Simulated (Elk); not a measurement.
# GdSi₂ (P6/mmm): Kerr rotation and ellipticity

```yaml
crystal:
  lattice:
    - [4.05931, 0.00000, 0.00000]
    - [-2.02965, 3.51546, 0.00000]
    - [0.00000, 0.00000, 4.07150]
  atoms:
    - { symbol: Gd, position: [0.00000, 0.00000, 0.00000] }
    - { symbol: Si, position: [0.66667, 0.33333, 0.50000] }
    - { symbol: Si, position: [0.33333, 0.66667, 0.50000] }
```

Geometry: a structure from the Materials Project; nothing is relaxed.

Settings: PBE, 7×7×6 k mesh, Fermi–Dirac smearing of 0.05 eV. Elk is version 11.2.3 with local patches, all-electron APW+lo. Site moments are integrated in spheres about the atoms. Seed fields start moments on Gd1↑.

Spin–orbit coupling is on, with moments along z. The ground state is converged again, to looser thresholds, on a 11×11×9 mesh, where the moments are read and the optical conductivity of independent particles is summed with a Lorentzian width of 0.4 eV and a Drude term of the same width. θ + iε = −σxy/(σxx √(1 + 4πiσxx/ω)) for light along z, polarised along x, and the spin magnetisation along +z, which has the majority spins' angular momentum along −z.

Site moments (μB): Gd1 6.77, Si2 -0.05, Si3 -0.05. Cell moment 6.63 μB. Orbital moments in the spheres (μB, signed like the spin moments): Gd1 +0.141, Si2 0.000, Si3 0.000.

**Question.** Where is the Kerr rotation largest under 7 eV, and what does the spectrum look like?

**Answer.** -0.20° at 4.5 eV.
| ħω (eV) | rotation θ (°) | ellipticity ε (°) | Re σxx (10¹⁵ s⁻¹) | ω Im σxy (10³⁰ s⁻²) |
| --- | --- | --- | --- | --- |
| 0.30 | +0.018 | +0.013 | 8.56 | -0.024 |
| 0.50 | +0.037 | +0.057 | 6.91 | -0.052 |
| 0.70 | -0.002 | +0.127 | 6.22 | -0.029 |
| 0.90 | -0.086 | +0.129 | 6.04 | +0.052 |
| 1.10 | -0.123 | +0.079 | 6.04 | +0.115 |
| 1.30 | -0.116 | +0.046 | 6.10 | +0.134 |
| 1.50 | -0.104 | +0.042 | 6.05 | +0.136 |
| 1.70 | -0.108 | +0.046 | 5.82 | +0.152 |
| 1.90 | -0.121 | +0.044 | 5.57 | +0.180 |
| 2.10 | -0.131 | +0.031 | 5.25 | +0.201 |
| 2.29 | -0.128 | +0.020 | 4.91 | +0.193 |
| 2.49 | -0.126 | +0.022 | 4.63 | +0.183 |
| 2.69 | -0.141 | +0.023 | 4.42 | +0.197 |
| 2.89 | -0.152 | +0.006 | 4.24 | +0.206 |
| 3.09 | -0.151 | -0.003 | 4.17 | +0.200 |
| 3.29 | -0.164 | -0.016 | 4.17 | +0.219 |
| 3.49 | -0.154 | -0.043 | 4.27 | +0.222 |
| 3.69 | -0.131 | -0.041 | 4.43 | +0.204 |
| 3.89 | -0.141 | -0.025 | 4.56 | +0.226 |
| 4.09 | -0.156 | -0.038 | 4.69 | +0.271 |
| 4.29 | -0.167 | -0.042 | 4.89 | +0.317 |
| 4.49 | -0.198 | -0.076 | 5.12 | +0.430 |
| 4.69 | -0.174 | -0.142 | 5.27 | +0.450 |
| 4.89 | -0.115 | -0.139 | 5.28 | +0.314 |
| 5.09 | -0.136 | -0.117 | 5.14 | +0.344 |
| 5.29 | -0.152 | -0.190 | 4.91 | +0.350 |
| 5.49 | -0.064 | -0.256 | 4.65 | +0.082 |
| 5.69 | +0.048 | -0.232 | 4.42 | -0.207 |
| 5.89 | +0.124 | -0.147 | 4.16 | -0.356 |
| 6.09 | +0.127 | -0.026 | 3.93 | -0.286 |
| 6.29 | +0.047 | +0.048 | 3.78 | -0.067 |
| 6.49 | -0.028 | +0.041 | 3.69 | +0.083 |
| 6.68 | -0.059 | +0.011 | 3.59 | +0.126 |
| 6.88 | -0.066 | -0.009 | 3.49 | +0.124 |

Elk makes no search for lower states. An unnamed-code run of the same cell ends with similar spin moments, but no second code checked the orbital moments or the optical spectrum, which moves with the basis, the empty states and the mesh. Without U a semilocal functional puts the f levels too near the Fermi level, which can change moments and the order of magnetic states; site and cell moments are spin moments. With open f shells a run can end in a state that isn't the lowest. Elk adds the coupling by second variation, which makes splittings of heavy p states low. The magnetic state is the one that this cell and start allow. It needn't be the compound's measured order, which may need a larger cell or be absent.

Run time: the Elk run behind this (3 atoms in its input) took 3.7 min of wall time on 2 threads of Arm Neoverse V2. Command: `OMP_NUM_THREADS=2 elk`. The host was shared with other jobs, which can slow a run.
